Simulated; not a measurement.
# CdTe (F-43m): notebook

One crystal, CdTe, is run at these levels: BLYP, r2SCAN; tasks: band structure, single point, equation of state.

Everything below comes from runs of the program. Logs are shortened: lines on timing, memory, paths and dates and some standing lists are left out, and cuts for length are marked.

**Experimental background.**

A printed reference work, data compilation reports, for a bulk crystal of CdTe at 0 K: band gap 1.607 eV.

The runs below are set against these values where they give the same quantity.

## (1) Starting point

The structure is cubic, space group F-43m (No. 216). Conventional cell: a = 6.410 Å, b = 6.410 Å, c = 6.410 Å, α = 90.00°, β = 90.00°, γ = 90.00°. Te (site symmetry -43m) has 4 Cd at 2.78 Å as nearest neighbours. Cd (site symmetry -43m) has 4 Te at 2.78 Å as nearest neighbours.

## (2) Band structure, BLYP

Input file input.yaml:

```yaml
crystal:
  lattice:
    - [0.0, 3.205, 3.205]
    - [3.205, 0.0, 3.205]
    - [3.205, 3.205, 0.0]
  atoms:
    - { symbol: Te, position: [0.75, 0.75, 0.75] }
    - { symbol: Cd, position: [0.0, 0.0, 0.0] }
hamiltonian:
  xc: blyp
  pseudopotentials: { kind: paw }
kpoints:
  mp_grid: { grid: [7, 7, 7] }
  band_path:
    path:
      - [[0.0, 0.0, 0.0], [0.5, 0.0, 0.5], [0.5, 0.25, 0.75], [0.375, 0.375, 0.75], [0.0, 0.0, 0.0], [0.5, 0.5, 0.5], [0.625, 0.25, 0.625], [0.5, 0.25, 0.75], [0.5, 0.5, 0.5], [0.375, 0.375, 0.75]]
      - [[0.625, 0.25, 0.625], [0.5, 0.0, 0.5]]
    npoints: 14
scf:
  occupations: { method: fermi_dirac, width: 0.05 }
  n_extra_bands: 6
output:
  forces: true
  stress: true
  eigenvalues: true
  fatbands: false
```

Potentials or basis: built-in PAW.

Run with:

```console
$ dft run input.yaml --threads 2 --pin off --max-ram 5120MiB --backend cpu --events-out ev --progress --plain --runs-dir out
```

The log of the run:

```text
Warning: RAYON_NUM_THREADS=2 ignored (pool sized by the plan → 2); use --threads N
scf.n_extra_bands = 6 over 18 filled bands (N_el = 36.0): the run solves 24 bands
Engine: dft, aarch64-unknown-linux-gnu
Pseudopotentials: kind: paw
Pseudopotential: Te, paw, valence charge 16, recommended cutoff 420 eV (normal), Te.paw
Pseudopotential: Cd, paw, valence charge 20, recommended cutoff 420 eV (normal), Cd.paw
Functional definition: BLYP
  parameter beta = 0.0042
  parameter a = 0.04918
  parameter b = 0.132
  parameter c = 0.2533
  parameter d = 0.349
  exchange = b88_x(beta = beta)
  correlation = lyp_c(a = a, b = b, c = c, d = d)
Crystal: 2 atoms, lattice volume = 65.844 Å³
Basis set: ecut = 420 eV, 1243 PW (Γ), exchange–correlation on 64×64×64 points (8 copies of the dense FFT grid, shifted against one another)
Bands: 24, of which v1, the nominal top of the filled ones, is band 18 counted from 1 (17 counted from 0)
Symmetry: 24 space group operations
Space group: F-43m (ITA 216), of the structure as read, at distance tolerance 4.0e-5 Å
k-points: 20 of 343 (time reversal used)
Non-local potential: Te, projectors of the file, l = 0: 2, l = 1: 2, l = 2: 2, l = 3: 2
Non-local potential: Cd, projectors of the file, l = 0: 3, l = 1: 2, l = 2: 2, l = 3: 1
PAW form: soft (Blöchl's): semilocal exchange-correlation on the pseudo side does not see the compensation charge
PAW frozen core: Te, regenerated for the run's functional, and the local potential with it (the file was generated under x = pbe(κ = 0.804, μ = 0.2195149727645171), c = pbe(β = 0.06672455060314922))
PAW frozen core: Cd, regenerated for the run's functional, and the local potential with it (the file was generated under x = pbe(κ = 0.804, μ = 0.2195149727645171), c = pbe(β = 0.06672455060314922))
PAW one-centre angular grid: Te, 590 points (default); XC on 64 Gauss nodes
PAW one-centre angular grid: Cd, 590 points (default); XC on 64 Gauss nodes
Initial density: superposition of atomic densities (neutral atoms: chi_scale 0, normalization atom), corrected by the library's trained network
Initial wavefunctions: pseudopotential atomic-orbital guess
Functional: x = b88, c = lyp
SCF iter   1: F=—  HF=-15268.158894 eV  |F-HF|=—  |Δ(HF+E_count)|=         —  Δρ=3.48e-3  dr2=3.70e-3  ethr=1.77e-3  ⟨swp⟩=6.1  Hψ=2306  notcnv=0  defer=3
preconditioner: auto → none  [insulator: Δε(μ)=0.790 eV  Ē_g=13.017 eV  σ=0.050 eV  W_gap=1.00  n_scr=14 (ndim 8)  ℏωp=19.4 eV  f_vac=0.179  D(μ)=0.00/eV (n_scr^D=0)  ε∞_Penn≈3.2]
SCF iter   2: F=—  HF=-15268.158441 eV  |F-HF|=—  |Δ(HF+E_count)|=   4.53e-4  Δρ=1.57e-3  dr2=7.17e-4  ethr=1.03e-5  ⟨swp⟩=2.0  Hψ=778  notcnv=0  defer=2
SCF iter   3: F=—  HF=-15268.158525 eV  |F-HF|=—  |Δ(HF+E_count)|=   8.46e-5  Δρ=4.03e-4  dr2=1.37e-4  ethr=1.99e-6  ⟨swp⟩=2.6  Hψ=697  notcnv=0  defer=2
SCF iter   4: F=—  HF=-15268.158481 eV  |F-HF|=—  |Δ(HF+E_count)|=   4.40e-5  Δρ=1.14e-4  dr2=4.79e-6  ethr=3.81e-7  ⟨swp⟩=2.0  Hψ=611  notcnv=0  defer=2
SCF iter   5: F=—  HF=-15268.158485 eV  |F-HF|=—  |Δ(HF+E_count)|=   3.84e-6  Δρ=5.31e-5  dr2=1.38e-6  ethr=1.33e-8  ⟨swp⟩=2.0  Hψ=812  notcnv=0  defer=2
SCF iter   6: F=-15268.158485 eV  HF=-15268.158485 eV  |F-HF|=1.18e-8  |Δ(HF+E_count)|=   4.89e-7  Δρ=8.02e-6  dr2=2.55e-8  ethr=2.78e-10  ⟨swp⟩=6.8  Hψ=2619  notcnv=0
SCF 1 converged in 6 iterations: F = -15268.158485 eV  dr2 = 2.55e-8
NSCF: frozen V_eff on 142 k-points
SCF converged after 6 iterations
Free energy (F): -15268.158485 eV
Harris-Foulkes:  -15268.158485 eV  (|F-HF|=1.18e-8)
Internal energy: -15268.158481 eV  (E = F + TS)
E sigma→0 (E₀):  -15268.158483 eV
Entropy (-TS):   -0.000004 eV (-0.002 meV/atom)
Fermi energy:    8.748797 eV
--- Per-component energies (eV) ---
  E_band       = -762.261795
  E_kinetic    = 688.447641
  E_local      = -5345.760399  (includes V_loc(G=0)·N_el)
  E_nonlocal   = -281.725603
  E_hartree    = 2706.041805
  E_xc         = -298.330363
  E_vxc        = -321.363447  (∫ρ·V_xc dr)
  E_paw        = -8782.138936  (= ΣΔE_a)
  E_vpaw       = -913.948789  (= ΣTr[D̂ρ^β])
  E_aug_tail   = -0.000228  (compensation charges beyond the density's cutoff)
  E_ewald      = -3954.745301
  E_core_change = 0.052902  (= ΣΔE_core)
  E_smearing   = -0.000004  (= −TS)
  E_closure    = 0.000000  (closes the sum)
  Σ components = -15268.158485   (vs F -15268.158485, Δ=0.00e0)
--- Forces (eV/Å), atoms counted from 1 ---
  atom   1  Te     0.00000000    -0.00000000     0.00000000
  atom   2  Cd    -0.00000000     0.00000000     0.00000000
  max |Σ_I F_I| component: 1.27e-16 eV/Å
--- Stress (GPa, compression-positive) ---
        6.920376       0.000000      -0.000000
        0.000000       6.920376       0.000000
       -0.000000       0.000000       6.920376
  P = ⅓ Tr σ = 6.9204 GPa (69.204 kbar)
--- Band table (eV; the first three rows and the last of 20) ---
  k-point 0: bands = ["-93.9229", "-54.9741", "-54.9741", "-54.9741", "-27.6980", "-27.6980", "-27.6980", "-27.6875", "-27.6875", "-3.0835", "-0.1232", "-0.1232", "-0.1232", "0.1568", "0.1568", "8.3271", "8.3271", "8.3271", "9.1083", "12.9597", "12.9597", "12.9597", "15.9612", "17.9880"]
  k-point 1: bands = ["-93.9229", "-54.9741", "-54.9741", "-54.9741", "-27.6980", "-27.6979", "-27.6979", "-27.6875", "-27.6875", "-3.0047", "-0.1079", "-0.1079", "-0.0606", "0.1555", "0.1555", "6.8412", "8.1432", "8.1432", "10.0959", "13.0279", "13.2321", "13.2321", "16.8230", "17.1047"]
  k-point 2: bands = ["-93.9229", "-54.9741", "-54.9741", "-54.9741", "-27.6981", "-27.6978", "-27.6978", "-27.6875", "-27.6875", "-2.8272", "-0.0770", "-0.0770", "0.1542", "0.1573", "0.1573", "5.1125", "7.7898", "7.7898", "10.3082", "13.5794", "13.5794", "14.1951", "16.6546", "17.1146"]
  k-point 19: bands = ["-93.9229", "-54.9742", "-54.9741", "-54.9741", "-27.6981", "-27.6978", "-27.6973", "-27.6875", "-27.6872", "-2.5518", "0.0005", "0.0163", "0.1232", "0.1595", "0.7409", "3.9933", "5.7209", "6.4312", "12.0566", "13.2134", "14.3331", "15.2057", "17.3279", "18.7425"]
```

bands.tsv:

```text
# k_distance	band_0	band_1	band_2	band_3	band_4	band_5	band_6	band_7	band_8	band_9	band_10	band_11	band_12	band_13	band_14	band_15	band_16	band_17	band_18	band_19	band_20	band_21	band_22	band_23
[... 160 lines left out ...]
6.267447	-102.671705	-63.722978	-63.722917	-63.722917	-36.447460	-36.446090	-36.446089	-36.436506	-36.435815	-11.289308	-8.708434	-8.694107	-8.693182	-8.560037	-8.071106	-4.884357	-2.377920	-2.368810	2.241160	2.283118	8.579916	8.824665	8.863755	10.660385
6.292201	-102.671705	-63.722978	-63.722917	-63.722917	-36.447462	-36.446089	-36.446089	-36.436507	-36.435814	-11.289296	-8.707671	-8.693961	-8.693961	-8.559921	-8.071692	-4.885003	-2.370609	-2.370609	2.234198	2.274707	8.621321	8.843455	8.843455	10.653255
```

It took 7.2 s on 2 threads of Arm Neoverse V1, shared host; peak memory 0.38 GiB.

What came out:

```
Free energy             : -15268.1585 eV
Pressure                : 6.9 GPa
Band gap on the k mesh  : 0.78 eV, direct
Band gap along the path : 0.78 eV, direct
```

Levels at the corners of the path, in eV from the valence-band top:
| point | band 15 | band 16 | band 17 | band 18 | band 19 | band 20 | band 21 | band 22 |
| --- | --- | --- | --- | --- | --- | --- | --- | --- |
| Γ | -8.17 | 0.00 | 0.00 | 0.00 | 0.78 | 4.63 | 4.63 | 4.63 |
| X | -7.65 | -4.46 | -1.95 | -1.95 | 2.66 | 2.70 | 9.04 | 9.27 |
| W | -7.56 | -4.35 | -2.41 | -2.29 | 4.29 | 4.79 | 5.64 | 6.45 |
| K | -7.60 | -4.37 | -2.65 | -1.62 | 2.93 | 4.59 | 7.50 | 7.56 |
| Γ | -8.17 | 0.00 | 0.00 | 0.00 | 0.78 | 4.63 | 4.63 | 4.63 |
| L | -7.80 | -4.58 | -0.81 | -0.81 | 1.83 | 5.25 | 5.25 | 7.22 |
| U | -7.60 | -4.37 | -2.65 | -1.62 | 2.93 | 4.59 | 7.50 | 7.56 |
| W | -7.56 | -4.35 | -2.41 | -2.29 | 4.29 | 4.79 | 5.64 | 6.45 |
| L | -7.80 | -4.58 | -0.81 | -0.81 | 1.83 | 5.25 | 5.25 | 7.22 |
| K | -7.60 | -4.37 | -2.65 | -1.62 | 2.93 | 4.59 | 7.50 | 7.56 |
| U | -7.60 | -4.37 | -2.65 | -1.62 | 2.93 | 4.59 | 7.50 | 7.56 |
| X | -7.65 | -4.46 | -1.95 | -1.95 | 2.66 | 2.70 | 9.04 | 9.27 |

Caveat: spin-orbit coupling is left out, which moves the levels of the heavy elements; the PAW data sets come from PBE, with cores solved anew for the run's functional, which leaves a small shift of forces and pressure.

## (3) Single point, r2SCAN, 30.95 Å³/atom (volume scaled by 0.94)

Input file input.yaml:

```yaml
crystal:
  lattice:
    - [0.0, 3.1395734784, 3.1395734784]
    - [3.1395734784, 0.0, 3.1395734784]
    - [3.1395734784, 3.1395734784, 0.0]
  atoms:
    - { symbol: Te, position: [0.75, 0.75, 0.75] }
    - { symbol: Cd, position: [0.0, 0.0, 0.0] }
hamiltonian:
  xc: r2scan
  pseudopotentials: { kind: paw }
kpoints:
  mp_grid: { grid: [7, 7, 7] }
scf:
  occupations: { method: fermi_dirac, width: 0.05 }
output:
  forces: true
  stress: true
  eigenvalues: true
  write_density: true
  write_potential: true
  elf: true
  volumetric_format: npy
```

Potentials or basis: built-in PAW.

Run with:

```console
$ dft run input.yaml --threads 2 --pin off --max-ram 5120MiB --backend cpu --events-out ev --progress --plain --runs-dir out
```

Run time: 5.3 s. Hardware: 2 threads of Arm Neoverse V1, shared host; peak memory 0.53 GiB.

Results (log left out):

* Free energy: -15263.9703 eV
* Pressure: 7.1 GPa
* Band gap on the k mesh: 1.59 eV, direct

Caveat: odd divisions of the mesh miss points on the zone boundary, where band edges often lie, so the gap on the mesh can be too wide; spin-orbit coupling is left out, which moves the levels of the heavy elements; the PAW data sets come from PBE, with cores solved anew for the run's functional, which leaves a small shift of forces and pressure.

## (4) Single point, r2SCAN, 31.60 Å³/atom (volume scaled by 0.96)

Changes to input.yaml since step 3:

```diff
@@ -2,5 +2,5 @@
   lattice:
-    - [0.0, 3.1395734784, 3.1395734784]
-    - [3.1395734784, 0.0, 3.1395734784]
-    - [3.1395734784, 3.1395734784, 0.0]
+    - [0.0, 3.1616838793, 3.1616838793]
+    - [3.1616838793, 0.0, 3.1616838793]
+    - [3.1616838793, 3.1616838793, 0.0]
   atoms:
```

Run with:

```console
$ dft run input.yaml --threads 2 --pin off --max-ram 5120MiB --backend cpu --events-out ev --progress --plain --runs-dir out
```

Wall time 5.3 s (2 threads of Arm Neoverse V1, shared host); peak memory 0.53 GiB.

The run converged. Its results:

```
Free energy            : -15264.0227 eV
Pressure               : 5.7 GPa
Band gap on the k mesh : 1.52 eV, direct
```

Caveat: odd divisions of the mesh miss points on the zone boundary, where band edges often lie, so the gap on the mesh can be too wide; spin-orbit coupling is left out, which moves the levels of the heavy elements; the PAW data sets come from PBE, with cores solved anew for the run's functional, which leaves a small shift of forces and pressure.

## (5) Single point, r2SCAN, 32.26 Å³/atom (volume scaled by 0.98)

Input file input.yaml:

```yaml
crystal:
  lattice:
    - [0.0, 3.1834892848, 3.1834892848]
    - [3.1834892848, 0.0, 3.1834892848]
    - [3.1834892848, 3.1834892848, 0.0]
  atoms:
    - { symbol: Te, position: [0.75, 0.75, 0.75] }
    - { symbol: Cd, position: [0.0, 0.0, 0.0] }
hamiltonian:
  xc: r2scan
  pseudopotentials: { kind: paw }
kpoints:
  mp_grid: { grid: [7, 7, 7] }
scf:
  occupations: { method: fermi_dirac, width: 0.05 }
output:
  forces: true
  stress: true
  eigenvalues: true
```

Run with:

```console
$ dft run input.yaml --threads 2 --pin off --max-ram 5120MiB --backend cpu --events-out ev --progress --plain --runs-dir out
```

It took 4.2 s on 2 threads of Arm Neoverse V1, shared host; peak memory 0.53 GiB.

The run converged. Its results:

```yaml
Free_energy: -15264.0640 eV
Pressure: 4.4 GPa
Band_gap_on_the_k_mesh: 1.45 eV, direct
```

Caveat: odd divisions of the mesh miss points on the zone boundary, where band edges often lie, so the gap on the mesh can be too wide; spin-orbit coupling is left out, which moves the levels of the heavy elements; the PAW data sets come from PBE, with cores solved anew for the run's functional, which leaves a small shift of forces and pressure.

## (6) Single point, r2SCAN, 32.92 Å³/atom

Changes to input.yaml since step 5:

```diff
@@ -2,5 +2,5 @@
   lattice:
-    - [0.0, 3.1834892848, 3.1834892848]
-    - [3.1834892848, 0.0, 3.1834892848]
-    - [3.1834892848, 3.1834892848, 0.0]
+    - [0.0, 3.205, 3.205]
+    - [3.205, 0.0, 3.205]
+    - [3.205, 3.205, 0.0]
   atoms:
```

Potentials or basis: built-in PAW.

Run with:

```console
$ dft run input.yaml --threads 2 --pin off --max-ram 5120MiB --backend cpu --events-out ev --progress --plain --runs-dir out
```

Run time: 4.2 s. Hardware: 2 threads of Arm Neoverse V1, shared host; peak memory 0.53 GiB.

It converged, with:

| Quantity | Value |
| --- | --- |
| Free energy | -15264.0952 eV |
| Pressure | 3.2 GPa |
| Band gap on the k mesh | 1.39 eV, direct |

Caveat: odd divisions of the mesh miss points on the zone boundary, where band edges often lie, so the gap on the mesh can be too wide; spin-orbit coupling is left out, which moves the levels of the heavy elements; the PAW data sets come from PBE, with cores solved anew for the run's functional, which leaves a small shift of forces and pressure.

## (7) Single point, r2SCAN, 33.58 Å³/atom (volume scaled by 1.02)

Changes to input.yaml since step 6:

```diff
@@ -2,5 +2,5 @@
   lattice:
-    - [0.0, 3.205, 3.205]
-    - [3.205, 0.0, 3.205]
-    - [3.205, 3.205, 0.0]
+    - [0.0, 3.2262257841, 3.2262257841]
+    - [3.2262257841, 0.0, 3.2262257841]
+    - [3.2262257841, 3.2262257841, 0.0]
   atoms:
@@ -19 +19,5 @@
   eigenvalues: true
+  write_density: true
+  write_potential: true
+  elf: true
+  volumetric_format: npy
```

Run with:

```console
$ dft run input.yaml --threads 2 --pin off --max-ram 5120MiB --backend cpu --events-out ev --progress --plain --runs-dir out
```

Wall time 5.4 s (2 threads of Arm Neoverse V1, shared host); peak memory 0.53 GiB.

The run converged. Its results:

```
Free energy            : -15264.1174 eV
Pressure               : 2.2 GPa
Band gap on the k mesh : 1.32 eV, direct
```

Caveat: odd divisions of the mesh miss points on the zone boundary, where band edges often lie, so the gap on the mesh can be too wide; spin-orbit coupling is left out, which moves the levels of the heavy elements; the PAW data sets come from PBE, with cores solved anew for the run's functional, which leaves a small shift of forces and pressure.

## (8) Single point, r2SCAN, 34.24 Å³/atom (volume scaled by 1.04)

Input file input.yaml:

```yaml
crystal:
  lattice:
    - [0.0, 3.2471758892, 3.2471758892]
    - [3.2471758892, 0.0, 3.2471758892]
    - [3.2471758892, 3.2471758892, 0.0]
  atoms:
    - { symbol: Te, position: [0.75, 0.75, 0.75] }
    - { symbol: Cd, position: [0.0, 0.0, 0.0] }
hamiltonian:
  xc: r2scan
  pseudopotentials: { kind: paw }
kpoints:
  mp_grid: { grid: [7, 7, 7] }
scf:
  occupations: { method: fermi_dirac, width: 0.05 }
output:
  forces: true
  stress: true
  eigenvalues: true
```

Run with:

```console
$ dft run input.yaml --threads 2 --pin off --max-ram 5120MiB --backend cpu --events-out ev --progress --plain --runs-dir out
```

It took 4.2 s on 2 threads of Arm Neoverse V1, shared host; peak memory 0.53 GiB.

Results (log left out):

- Free energy: -15264.1316 eV
- Pressure: 1.3 GPa
- Band gap on the k mesh: 1.26 eV, direct

Caveat: odd divisions of the mesh miss points on the zone boundary, where band edges often lie, so the gap on the mesh can be too wide; spin-orbit coupling is left out, which moves the levels of the heavy elements; the PAW data sets come from PBE, with cores solved anew for the run's functional, which leaves a small shift of forces and pressure.

## (9) Single point, r2SCAN, 34.90 Å³/atom (volume scaled by 1.06)

Changes to input.yaml since step 8:

```diff
@@ -2,5 +2,5 @@
   lattice:
-    - [0.0, 3.2471758892, 3.2471758892]
-    - [3.2471758892, 0.0, 3.2471758892]
-    - [3.2471758892, 3.2471758892, 0.0]
+    - [0.0, 3.2678590959, 3.2678590959]
+    - [3.2678590959, 0.0, 3.2678590959]
+    - [3.2678590959, 3.2678590959, 0.0]
   atoms:
```

Potentials or basis: built-in PAW.

Run with:

```console
$ dft run input.yaml --threads 2 --pin off --max-ram 5120MiB --backend cpu --events-out ev --progress --plain --runs-dir out
```

It took 4.2 s on 2 threads of Arm Neoverse V1, shared host; peak memory 0.53 GiB.

It converged, with:

```yaml
Free_energy: -15264.1384 eV
Pressure: 0.4 GPa
Band_gap_on_the_k_mesh: 1.20 eV, direct
```

Caveat: odd divisions of the mesh miss points on the zone boundary, where band edges often lie, so the gap on the mesh can be too wide; spin-orbit coupling is left out, which moves the levels of the heavy elements; the PAW data sets come from PBE, with cores solved anew for the run's functional, which leaves a small shift of forces and pressure.

## (10) Equation of state, r2SCAN

Potentials or basis: built-in PAW.

No new run: the results of the series are fitted here.

What came out:

```yaml
Equilibrium_volume: "35.25 Å³/atom (rough: see the caveat)"
Bulk_modulus: 40 GPa (rough)
```

Energy against volume, from the lowest point:
```tsv
volume (Å³/atom)	energy (meV/atom)
30.947	84.03
31.605	57.83
32.263	37.19
32.922	21.58
33.580	10.47
34.239	3.41
34.897	0.00
```

Caveat: the minimum lies near or beyond the end of the volumes run; the PAW data sets were made with another functional, which shifts forces and pressure a little.

## (11) Comparison with measurements

Step 2. A measured gap of CdTe is 1.607 eV (0 K; a printed reference work, data compilation); the calculated 0.78 eV misses it by -0.83 eV. Spin-orbit coupling on Cd, Te is left out. The value is that of BLYP, without temperature or zero-point motion. Semilocal functionals fall short of measured gaps as a rule.
